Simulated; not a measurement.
# CaIrN2 (P1) in the unnamed code: convergence with k mesh

Aim: find how far k mesh must go before the results for CaIrN2 settle, at LDA. This setting moves, with any that are tied to it; all else stays.

All numbers are computed with the unnamed code; they aren't measurements. Logs are shortened: lines on timing, memory, paths and dates and some standing lists are left out, and cuts for length are marked.

### Step 1. The cell of the first run

The typed cell holds 4 atoms: a = 5.359 Å, b = 5.359 Å, c = 5.359 Å, α = 35.84°, β = 35.84°, γ = 35.84°.

The cell comes from a database or a generator and needn't be the stable form of this composition.

The cell isn't the ideal one: atoms moved at random, drawn with an rms of 0.05 Å.

### Step 2. With k mesh 3 × 3 × 3

The input, input.yaml:

```yaml
crystal:
  lattice:
    - [1.6488500006, 0.9519639917, 5.0094002244]
    - [-1.6488500006, 0.9519639917, 5.0094002244]
    - [0.0, -1.9039279834, 5.0094002244]
  atoms:
    - { symbol: Ir, position: [0.490237, 0.501988, 0.521474] }
    - { symbol: Ca, position: [-0.004337, 0.004849, -0.010925] }
    - { symbol: "N", position: [0.218741, 0.234664, 0.227887] }
    - { symbol: "N", position: [0.758344, 0.789092, 0.763667] }
hamiltonian:
  xc: lda
  pseudopotentials: { kind: paw, source: jth, xc_functional: pbe }
kpoints:
  mp_grid: { grid: [3, 3, 3] }
scf:
  occupations: { method: methfessel_paxton, width: 0.1 }
output:
  forces: true
  stress: true
  eigenvalues: true
```

Potentials or basis: JTH PAW.

The run is started by

```bash
dft run input.yaml --threads 2 --pin off --max-ram 5632MiB --backend cpu --events-out ev --progress --plain --runs-dir out
```

Log:

```text
Warning: the checks of this Ir dataset prove no rule for summing its radial tables, as where they were carried onto another mesh than they were made on, and Gregory's rule is taken, under which a leading mesh point left out moves its sums only by what lay on the interval it spanned. That does not make them correct, and they differ from Quantum ESPRESSO's on this file; a re-export a fraction of a mesh step off can move them. hamiltonian.pseudopotentials.radial_quadrature: simpson_from_first_knot sums it by `pw.x`'s rule; on a PAW file no value gives `pw.x`'s numbers. What more to know: hamiltonian.pseudopotentials.radial_quadrature, in the input reference
Warning: the checks of this Ca dataset prove no rule for summing its radial tables, as where they were carried onto another mesh than they were made on, and Gregory's rule is taken, under which a leading mesh point left out moves its sums only by what lay on the interval it spanned. That does not make them correct, and they differ from Quantum ESPRESSO's on this file; a re-export a fraction of a mesh step off can move them. hamiltonian.pseudopotentials.radial_quadrature: simpson_from_first_knot sums it by `pw.x`'s rule; on a PAW file no value gives `pw.x`'s numbers. What more to know: hamiltonian.pseudopotentials.radial_quadrature, in the input reference
Warning: the checks of this N dataset prove no rule for summing its radial tables, as where they were carried onto another mesh than they were made on, and Gregory's rule is taken, under which a leading mesh point left out moves its sums only by what lay on the interval it spanned. That does not make them correct, and they differ from Quantum ESPRESSO's on this file; a re-export a fraction of a mesh step off can move them. hamiltonian.pseudopotentials.radial_quadrature: simpson_from_first_knot sums it by `pw.x`'s rule; on a PAW file no value gives `pw.x`'s numbers. What more to know: hamiltonian.pseudopotentials.radial_quadrature, in the input reference
Warning: RAYON_NUM_THREADS=2 ignored (pool sized by the plan → 2); use --threads N
basis.fft_grid_basis auto: the FFT boxes are laid along the combinations [[1, 0, -1], [0, 1, -1], [0, 0, 1]] of the cell's own vectors, 3.298, 3.298 and 5.359 Å long. The dense box has 40×40×64 points. Along the cell's own vectors, as sized, it would have 64×64×64, 2.56 times as many. basis.fft_grid_basis: typed keeps the cell's own vectors: state it where this run's energies or levels are differenced outside the engine with another run's, or held beside a run that keeps those vectors.
Engine: dft, aarch64-unknown-linux-gnu
Pseudopotentials: kind: paw
Pseudopotential: Ir, paw, valence charge 15, recommended cutoff 720 eV (normal), Ir.paw
Pseudopotential: Ca, paw, valence charge 10, recommended cutoff 870 eV (normal), Ca.paw
Pseudopotential: N, paw, valence charge 5, recommended cutoff 1320 eV (normal), N.paw
Functional definition: SPW92
  exchange = slater_x
  correlation = pw_c
Crystal: 4 atoms, lattice volume = 47.178 Å³
Basis set: ecut = 1320 eV, 5165 PW (Γ), FFT grids on a1−a3, a2−a3, a3
Bands: 22, of which v1, the nominal top of the filled ones, is band 18 counted from 1 (17 counted from 0)
Symmetry: 1 space group operations
Space group: P1 (ITA 1), of the structure as read, at distance tolerance 3.6e-5 Å
k-points: 14 of 27 (time reversal used)
Non-local potential: Ir, projectors of the file, l = 0: 2, l = 1: 2, l = 2: 2
Non-local potential: Ca, projectors of the file, l = 0: 2, l = 1: 2, l = 2: 2
Non-local potential: N, projectors of the file, l = 0: 2, l = 1: 2
PAW form: soft (Blöchl's): semilocal exchange-correlation on the pseudo side does not see the compensation charge
PAW frozen core: Ca, regenerated for the run's functional, and the local potential with it (the file was generated under x = pbe(κ = 0.804, μ = 0.2195149727645171), c = pbe(β = 0.06672455060314922))
PAW frozen core: N, regenerated for the run's functional, and the local potential with it (the file was generated under x = pbe(κ = 0.804, μ = 0.2195149727645171), c = pbe(β = 0.06672455060314922))
PAW one-centre angular grid: Ir, 590 points (default); XC on 64 Gauss nodes
PAW one-centre angular grid: Ca, 590 points (default); XC on 64 Gauss nodes
PAW one-centre angular grid: N, 110 points (default); XC on 64 Gauss nodes
Initial density: superposition of atomic densities (chi_scale 0.1, normalization cell, long waves kept (reshape's long-wave potential 0.08 eV rms))
[... 11 lines left out ...]
SCF iter   8: F=—  HF=-13411.455008 eV  |F-HF|=—  |Δ(HF+E_count)|=   2.36e-5  S|Δr|=    0.00e0  Δρ=3.48e-4  dr2=1.88e-5  ethr=6.28e-7  ⟨swp⟩=2.4  Hψ=576  notcnv=0
SCF iter   9: F=—  HF=-13411.455060 eV  |F-HF|=—  |Δ(HF+E_count)|=   5.23e-5  S|Δr|=    0.00e0  Δρ=1.69e-4  dr2=3.31e-5  ethr=5.37e-8  ⟨swp⟩=2.7  Hψ=604  notcnv=0
SCF iter  10: F=—  HF=-13411.455054 eV  |F-HF|=—  |Δ(HF+E_count)|=   6.50e-6  S|Δr|=    0.00e0  Δρ=3.81e-5  dr2=1.37e-6  ethr=5.37e-8  ⟨swp⟩=2.0  Hψ=500  notcnv=0
SCF iter  11: F=-13411.455053 eV  HF=-13411.455054 eV  |F-HF|=6.32e-8  |Δ(HF+E_count)|=   1.30e-7  S|Δr|=    0.00e0  Δρ=1.25e-5  dr2=7.56e-8  ethr=2.86e-10  ⟨swp⟩=6.5  Hψ=1993  notcnv=0
SCF 1 converged in 11 iterations: F = -13411.455053 eV  dr2 = 7.56e-8
SCF converged after 11 iterations
Stability not checked: this state was not tested for a lower state beside it, because cold or Methfessel-Paxton smearing, or corrected tetrahedra, fill the levels in a way that the test cannot read (fill_not_monotonic; see scf.lower_state_search)
Free energy (F): -13411.455053 eV
Harris-Foulkes:  -13411.455054 eV  (|F-HF|=6.32e-8)
Internal energy: -13411.447198 eV  (E = F + TS)
E sigma→0 (E₀):  -13411.453090 eV
Entropy (-TS):   -0.007855 eV (-1.964 meV/atom)
Fermi energy:    14.290641 eV
--- Per-component energies (eV) ---
  E_band       = -107.283728
  E_kinetic    = 864.298647
  E_local      = -2123.863601  (includes V_loc(G=0)·N_el)
  E_nonlocal   = 644.163559
  E_hartree    = 638.923562
  E_xc         = -366.774543
  E_vxc        = -454.752969  (∫ρ·V_xc dr)
  E_paw        = -10056.853658  (= ΣΔE_a)
  E_vpaw       = -314.981280  (= ΣTr[D̂ρ^β])
  E_aug_tail   = 0.000039  (compensation charges beyond the density's cutoff)
  E_ewald      = -3011.784512
  E_core_change = 0.443309  (= ΣΔE_core)
  E_smearing   = -0.007855  (= −TS)
  E_closure    = -0.000000  (closes the sum)
  Σ components = -13411.455053   (vs F -13411.455053, Δ=0.00e0)
--- Forces (eV/Å), atoms counted from 1 ---
  atom   1  Ir    -0.31390780     1.02419003    -0.51413734
  atom   2  Ca    -0.09617977    -0.05680821     0.77122737
  atom   3  N      0.09605388    -0.50835844     0.32844629
  atom   4  N      0.31403990    -0.45903121    -0.58558839
  max |Σ_I F_I| component: 5.21e-5 eV/Å
--- Stress (GPa, compression-positive) ---
      -12.533594       0.097170      -0.488136
        0.097171     -10.848651      -0.603764
       -0.488112      -0.603746      -8.981817
  P = ⅓ Tr σ = -10.7880 GPa (-107.880 kbar)
--- Band table (eV; the first three rows and the last of 14) ---
  k-point 0: bands = ["-35.0869", "-35.0724", "-34.9542", "-24.6331", "-6.1907", "-5.6575", "-5.6537", "-1.6145", "2.0028", "7.7181", "7.7400", "7.9630", "11.8661", "11.9972", "13.4151", "13.4493", "13.5032", "14.3429", "17.6137", "17.6852", "17.8598", "18.1959"]
  k-point 1: bands = ["-35.1485", "-35.0908", "-34.9459", "-24.5600", "-6.2552", "-6.0242", "-5.7725", "-0.2211", "1.0126", "8.1283", "8.7407", "9.2131", "9.9223", "10.9384", "12.1862", "13.6957", "13.7447", "14.2537", "16.7273", "17.8880", "18.1095", "18.2728"]
  k-point 2: bands = ["-35.1483", "-35.0912", "-34.9456", "-24.5601", "-6.2542", "-6.0263", "-5.7693", "-0.2225", "1.0099", "8.1197", "8.6959", "9.3020", "9.8583", "10.9876", "12.0986", "13.6724", "13.8241", "14.2600", "16.7809", "17.9645", "18.1058", "18.2252"]
  k-point 13: bands = ["-35.1366", "-35.1026", "-34.9458", "-24.5597", "-6.2388", "-6.0523", "-5.7716", "-0.2151", "1.1038", "7.6771", "8.5707", "9.2653", "10.2471", "11.1835", "12.2307", "13.3285", "13.7961", "14.2841", "16.7994", "17.6487", "18.0910", "18.8630"]
```

Run time: 4.9 s. Hardware: 2 threads of Arm Neoverse V1, shared host; peak memory 0.38 GiB.

Results:

```yaml
Free_energy: -13411.4551 eV
Pressure: -10.8 GPa
Largest_force: 1.188 eV/Å
Band_gap_on_the_k_mesh: none (metal or under the smearing width)
```

### Step 3. With k mesh 4 × 4 × 4

Changes to input.yaml since step 2:

```diff
@@ -14,3 +14,3 @@
 kpoints:
-  mp_grid: { grid: [3, 3, 3] }
+  mp_grid: { grid: [4, 4, 4] }
 scf:
```

Potentials or basis: JTH PAW.

The run is started by

```bash
dft run input.yaml --threads 2 --pin off --max-ram 5632MiB --backend cpu --events-out ev --progress --plain --runs-dir out
```

It took 11 s on 2 threads of Arm Neoverse V1, shared host; peak memory 0.45 GiB.

Results:

```
Free energy            : -13411.7769 eV
Pressure               : -11.7 GPa
Largest force          : 1.604 eV/Å
Band gap on the k mesh : none (metal or under the smearing width)
```

### Step 4. With k mesh 5 × 5 × 5

Changes to input.yaml since step 3:

```diff
@@ -14,3 +14,3 @@
 kpoints:
-  mp_grid: { grid: [4, 4, 4] }
+  mp_grid: { grid: [5, 5, 5] }
 scf:
```

The run is started by

```bash
dft run input.yaml --threads 2 --pin off --max-ram 5632MiB --backend cpu --events-out ev --progress --plain --runs-dir out
```

Wall time 20 s (2 threads of Arm Neoverse V1, shared host); peak memory 0.55 GiB.

What came out:

```yaml
Free_energy: -13411.7903 eV
Pressure: -11.8 GPa
Largest_force: 1.513 eV/Å
Band_gap_on_the_k_mesh: none (metal or under the smearing width)
```

### Step 5. With k mesh 7 × 7 × 7

Changes to input.yaml since step 4:

```diff
@@ -14,3 +14,3 @@
 kpoints:
-  mp_grid: { grid: [5, 5, 5] }
+  mp_grid: { grid: [7, 7, 7] }
 scf:
```

The run is started by

```bash
dft run input.yaml --threads 2 --pin off --max-ram 5632MiB --backend cpu --events-out ev --progress --plain --runs-dir out
```

It took 52 s on 2 threads of Arm Neoverse V1, shared host; peak memory 0.94 GiB.

Results:

```yaml
Free_energy: -13411.7271 eV
Pressure: -11.5 GPa
Largest_force: 1.382 eV/Å
Band_gap_on_the_k_mesh: none (metal or under the smearing width)
```

### Step 6. With k mesh 8 × 8 × 8

Changes to input.yaml since step 5:

```diff
@@ -14,3 +14,3 @@
 kpoints:
-  mp_grid: { grid: [7, 7, 7] }
+  mp_grid: { grid: [8, 8, 8] }
 scf:
```

Potentials or basis: JTH PAW.

The run is started by

```bash
dft run input.yaml --threads 2 --pin off --max-ram 5632MiB --backend cpu --events-out ev --progress --plain --runs-dir out
```

Wall time 97 s (2 threads of Arm Neoverse V1, shared host); peak memory 1.3 GiB.

It converged, with:

| Quantity | Value |
| --- | --- |
| Free energy | -13411.7494 eV |
| Pressure | -11.6 GPa |
| Largest force | 1.454 eV/Å |
| Band gap on the k mesh | none (metal or under the smearing width) |

### Step 7. With k mesh 11 × 11 × 11

Changes to input.yaml since step 6:

```diff
@@ -14,3 +14,3 @@
 kpoints:
-  mp_grid: { grid: [8, 8, 8] }
+  mp_grid: { grid: [11, 11, 11] }
 scf:
```

The run is started by

```bash
dft run input.yaml --threads 2 --pin off --max-ram 5632MiB --backend cpu --events-out ev --progress --plain --runs-dir out
```

It took 4.1 min on 2 threads of Arm Neoverse V1, shared host; peak memory 2.7 GiB.

It converged, with:

```
Free energy            : -13411.7382 eV
Pressure               : -11.6 GPa
Largest force          : 1.444 eV/Å
Band gap on the k mesh : none (metal or under the smearing width)
```

### Step 8. With k mesh 13 × 13 × 13

Changes to input.yaml since step 7:

```diff
@@ -14,3 +14,3 @@
 kpoints:
-  mp_grid: { grid: [11, 11, 11] }
+  mp_grid: { grid: [13, 13, 13] }
 scf:
```

The run is started by

```bash
dft run input.yaml --threads 2 --pin off --max-ram 5632MiB --backend cpu --events-out ev --progress --plain --runs-dir out
```

Wall time 6.8 min (2 threads of Arm Neoverse V1, shared host); peak memory 4.3 GiB.

The run converged. Its results:

```yaml
Free_energy: -13411.7365 eV
Pressure: -11.6 GPa
Largest_force: 1.420 eV/Å
Band_gap_on_the_k_mesh: none (metal or under the smearing width)
```

### Step 9. With k mesh 15 × 15 × 15

Changes to input.yaml since step 8:

```diff
@@ -14,3 +14,3 @@
 kpoints:
-  mp_grid: { grid: [13, 13, 13] }
+  mp_grid: { grid: [15, 15, 15] }
 scf:
```

Potentials or basis: JTH PAW.

The run is started by

```bash
dft run input.yaml --threads 2 --pin off --max-ram 5632MiB --backend cpu --events-out ev --progress --plain --runs-dir out
```

It took 8 min on 2 threads of Arm Neoverse V1, shared host.

The run was cut off at its time limit.

### Step 10. The series at a glance

```csv
k mesh,"energy less the tightest run, at zero smearing (meV/atom)",pressure (GPa),largest force (eV/Å),SCF cycles,CPU time (s),peak memory (GiB)
3 × 3 × 3,70.87,-10.79,1.188,11,8.9,0.38
4 × 4 × 4,-9.98,-11.75,1.604,10,20,0.45
5 × 5 × 5,-13.46,-11.77,1.513,11,38,0.55
7 × 7 × 7,2.35,-11.47,1.382,11,100,0.94
8 × 8 × 8,-3.26,-11.64,1.454,11,190,1.3
11 × 11 × 11,-0.36,-11.63,1.444,11,490,2.7
13 × 13 × 13,0.00,-11.60,1.420,11,810,4.3
15 × 15 × 15,timed out after 480 s,-,-,-,-,-
```

Against the tightest run, the energy stays within 1 meV/atom from 11 × 11 × 11 on; the pressure stays within 0.1 GPa from 8 × 8 × 8 on. Not settled before the last step: the largest force (to 0.005 eV/Å). Meshes of other sizes hit other points, so gaps and Fermi surfaces needn't settle smoothly. The tightest run that finished is the yardstick and may itself not be fully converged.
